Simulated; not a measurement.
**Band structure of LaSe**

```xyz
2
Lattice="0.0000 3.0240 3.0240 3.0240 0.0000 3.0240 3.0240 3.0240 0.0000" Properties=species:S:1:pos:R:3 pbc="T T T"
La    0.0000    0.0000    0.0000
Se    3.0240    3.0240    3.0240
```

Atom numbers follow the list: La1, Se2.

The cell is COD entry 1537354, as deposited and not checked against the literature; nothing was relaxed.

No spin–orbit coupling, which matters for the heavy atoms here.

These are results of an electronic-structure code, DFT, PBE, all-electron LAPW, scalar-relativistic, not measurements.

The runs use a Γ-centred 7×7×7 k mesh, Fermi–Dirac smearing of 0.02 eV, basis error target 0.25 meV/atom, no spin polarisation.

Points in fractions of the reciprocal vectors of this cell: Γ (0, 0, 0), X (0.5, 0, 0.5), U (0.625, 0.25, 0.625), K (0.375, 0.375, 0.75), L (0.5, 0.5, 0.5), W (0.5, 0.25, 0.75). The path joins them by straight lines in the order Γ–X–U–K–Γ–L–W–X; legs that retrace an earlier one aren't tabulated. Energies are in eV from the Fermi level.

Problem. List the levels at U between -8 and 0.5 eV.

Solution. -4.43, -3.92, -3.87, -0.56.

Problem. List the levels at X between -8 and 0.5 eV.

Solution. -3.82, -3.23 (×2), -1.89.

Problem. List the levels at L between -8 and 0.5 eV.

Solution. -5.75, -4.60 (×2).

Problem. What is the band gap?

Solution. none: with an odd electron count and no spin polarisation the bands can't all be full, a metal in this set-up (spin order or a larger cell could open a gap).

Cost: the run behind this (2 atoms in its input) took 47 s of wall time on one thread (processor not recorded). Launch command: `dft run input.yaml --threads 1 --pin off --max-ram 2048MiB --backend cpu --events-out ev --progress --plain --runs-dir out`. The program was a development build.
